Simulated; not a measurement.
# Hf2Si: how settings move the results

One table from this session's results is given with a row withheld; the runs are named, their logs left out.

Computed with an electronic-structure code (DFT PBEsol, scalar-relativistic, plane waves, PAW for the base; runs at other levels say so in their headings and inputs, unless a step's input says otherwise).

1 further run of the same task is left out (set aside as unsound or not needed).

## Starting point

Symmetry: I4/mcm, No. 140, tetragonal system. The conventional cell has a = 6.551 Å, b = 6.551 Å, c = 5.166 Å, α = 90.00°, β = 90.00°, γ = 90.00°. Around Hf (site symmetry m2m) lie 4 Si at 2.79 Å and 3 Hf at 2.90 to 3.11 Å. Si (site symmetry 422) has 2 Si at 2.58 Å and 8 Hf at 2.79 Å as nearest neighbours.

Structure file:

```
CELL_PARAMETERS angstrom
-3.27535 3.27535 2.58282
3.27535 -3.27535 2.58282
3.27535 3.27535 -2.58282
ATOMIC_POSITIONS crystal
Hf 0.84351 0.65649 0.50000
Hf 0.34351 0.84351 0.18703
Hf 0.15649 0.34351 0.50000
Hf 0.65649 0.15649 0.81297
Si 0.75000 0.75000 0.00000
Si 0.25000 0.25000 0.00000
```

The structure comes from the Materials Project (structure only); it is used as listed.

## The base run, which the others are set against

Contents of input.yaml:

```yaml
crystal:
  lattice:
    - [-3.275352224, 3.275352224, 2.582823393]
    - [3.275352224, -3.275352224, 2.582823393]
    - [3.275352224, 3.275352224, -2.582823393]
  atoms:
    - { symbol: Hf, position: [0.84351362, 0.65648638, 0.5] }
    - { symbol: Hf, position: [0.34351362, 0.84351362, 0.18702724] }
    - { symbol: Hf, position: [0.15648638, 0.34351362, 0.5] }
    - { symbol: Hf, position: [0.65648638, 0.15648638, 0.81297276] }
    - { symbol: Si, position: [0.75, 0.75, 0.0] }
    - { symbol: Si, position: [0.25, 0.25, 0.0] }
basis:
  ecutwfc: 420
kpoints:
  mp_grid: { grid: [10, 10, 10] }
hamiltonian:
  xc: pbesol
scf:
  occupations: { method: gaussian, width: 0.1 }
output:
  forces: true
  stress: true
  eigenvalues: true
  populations: true
```

Its results, from an earlier run: -10606.6422 eV/atom at zero smearing, pressure -2.40 GPa, largest force 0.044 eV/Å, no gap on the mesh, in 7 SCF cycles and 59 s.

Set-up of the first run:

Contents of input.yaml:

```yaml
crystal:
  lattice:
    - [-3.275352224, 3.275352224, 2.582823393]
    - [3.275352224, -3.275352224, 2.582823393]
    - [3.275352224, 3.275352224, -2.582823393]
  atoms:
    - { symbol: Hf, position: [0.84351362, 0.65648638, 0.5] }
    - { symbol: Hf, position: [0.34351362, 0.84351362, 0.18702724] }
    - { symbol: Hf, position: [0.15648638, 0.34351362, 0.5] }
    - { symbol: Hf, position: [0.65648638, 0.15648638, 0.81297276] }
    - { symbol: Si, position: [0.75, 0.75, 0.0] }
    - { symbol: Si, position: [0.25, 0.25, 0.0] }
basis:
  ecutwfc: 420
kpoints:
  mp_grid: { grid: [10, 10, 10] }
hamiltonian:
  xc: lda
scf:
  occupations: { method: gaussian, width: 0.1 }
output:
  forces: true
  stress: true
  eigenvalues: true
```

Launch:

```console
> dft run input.yaml --threads 1 --pin off --max-ram 2560MiB --backend cpu --events-out ev --progress --plain --runs-dir out
```

Steps of the session up to this table: Functional set to LDA; Functional set to PBE; Functional: r2SCAN.

One of the session's tables, all rows but one given; the rest of the session is left out.

It belongs to the step «What the functional changes». 

```
functional  largest force (eV/Å)
    PBEsol                 0.044
       LDA                 0.031
       PBE                     ?
    r2SCAN                 0.012
```

Estimate the missing values for PBE.

As computed: largest force (eV/Å): 0.056. In the column «largest force (eV/Å)» it is the highest.

Wall-clock times with 6 atoms in the input, where recorded: LDA single point, 42 s; PBE single point, 44 s; PBEsol single point, 67 s; r2SCAN single point, 1.8 min; PBEsol single point with spin-orbit coupling, 8.5 min. They ran on one thread of Intel Xeon at 2.7 GHz. Each time covers all that its run computed. The hosts were shared, and the program was a development build.
